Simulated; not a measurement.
The system is TiAs.

```
CELL_PARAMETERS angstrom
3.65000 0.00000 0.00000
-1.82500 3.16099 0.00000
0.00000 0.00000 12.30000
ATOMIC_POSITIONS crystal
As 0.66667 0.33333 0.25000
As 0.33333 0.66667 0.75000
As 0.00000 0.00000 0.50000
As 0.00000 0.00000 0.00000
Ti 0.66667 0.33333 0.87500
Ti 0.33333 0.66667 0.37500
Ti 0.66667 0.33333 0.62500
Ti 0.33333 0.66667 0.12500
```

* Program: an electronic-structure code
* Task: relaxation of cell and atoms
* Functional: PBEsol
* Potentials or basis: built-in PAW
* Cutoff: 420 eV (not typed: the program's choice for these potentials)
* k mesh: 8 × 8 × 3
* Occupations: fermi-dirac, width 0.05 eV
* Spin: no spin polarisation

At the start: volume 17.74 Å³/atom.

Question: How do energy, volume and symmetry change on relaxing?

Answer: It ends after 6 steps and the volume is 16.77 Å³/atom (-5.5 %); space group P6_3/mmc (No. 194, to 0.05 Å).

The path:
| step | energy change (eV) | largest force (eV/Å) | volume (Å³) |
| --- | --- | --- | --- |
| 1 | 0.0000 | 0.8910 | 141.91 |
| 2 | -0.3496 | 0.0077 | 131.86 |
| 3 | -0.3637 | 0.0587 | 134.88 |
| 4 | -0.3658 | 0.0247 | 134.14 |
| 5 | -0.3659 | 0.0001 | 134.16 |
| 6 | -0.3649 | 0.0001 | 134.16 |

Final structure:
```
CELL_PARAMETERS angstrom
3.59751 0.00000 0.00000
-1.79876 3.11554 0.00000
0.00000 0.00000 11.96942
ATOMIC_POSITIONS crystal
As 0.66667 0.33333 0.25000
As 0.33333 0.66667 0.75000
As 0.00000 0.00000 0.50000
As 0.00000 0.00000 0.00000
Ti 0.66667 0.33333 0.88304
Ti 0.33333 0.66667 0.38304
Ti 0.66667 0.33333 0.61696
Ti 0.33333 0.66667 0.11696
```

Caveat: the plane-wave basis is chosen anew once the cell has moved, so the energies of steps on either side of that aren't comparable; the PAW data sets come from PBE, with cores solved anew for the run's functional, which leaves a small shift of forces and pressure.

Run time: the PBEsol cell relaxation behind this (8 atoms in its input) took 9.6 s (wall time) on 4 threads of Intel Xeon 6975P-C (Granite Rapids), with a peak memory of 0.71 GiB. Command: `dft run input.yaml --threads 4 --pin off --max-ram 11264MiB --backend cpu --events-out ev --progress --plain --runs-dir out`. The host was shared with other jobs. The program was a development build.
